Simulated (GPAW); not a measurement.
RbAu:

```
Au Rb
1.0
     4.09800    0.00000    0.00000
     0.00000    4.09800    0.00000
     0.00000    0.00000    4.09800
Au Rb
1 1
Direct
  0.00000 0.00000 0.00000
  0.50000 0.50000 0.50000
```

* Program: GPAW 26.7.0
* Task: relaxation of cell and atoms
* Functional: PBEsol
* Dispersion: D3
* Potentials or basis: PAW data sets generated in the run's folder for this functional
* Cutoff: 600 eV
* Basis: pw
* k mesh: 7 × 7 × 7
* Occupations: fermi-dirac, width 0.05 eV
* Spin: no spin polarisation

At the start: pressure -2.0 GPa; volume 34.41 Å³/atom.

Q: How do energy, volume and symmetry change on relaxing?

A: Over 5 steps the energy falls by 31.6 meV/atom and the volume is 30.06 Å³/atom (-12.6 %); space group Pm-3m (No. 221, to 0.05 Å).

Step by step:
| step | energy change (eV) | largest force (eV/Å) | pressure (GPa) | volume (Å³) |
| --- | --- | --- | --- | --- |
| 1 | 0.0000 | 0.0000 | -2.01 | 68.82 |
| 2 | -0.0077 | 0.0000 | -1.93 | 68.19 |
| 3 | -0.0528 | 0.0000 | 1.21 | 57.29 |
| 4 | -0.0627 | 0.0000 | -0.27 | 60.82 |
| 5 | -0.0632 | 0.0000 | -0.02 | 60.12 |

Final structure:
```
Au Rb
1.0
     3.91756    0.00000    0.00000
     0.00000    3.91756    0.00000
     0.00000    0.00000    3.91756
Au Rb
1 1
Direct
  0.00000 0.00000 0.00000
  0.50000 0.50000 0.50000
```

Caveat: with these Cu and Au data sets, volumes or pressures lay over 1.5 % or 2 GPa off other programs in two to four cells of ten; the real-space grid changes only in steps as the cell moves.

The PBEsol+D3 cell relaxation behind this (2 atoms in its input) needed 76 s of wall time on one thread of Arm Neoverse V1. The host was shared with other jobs, which can slow a run.
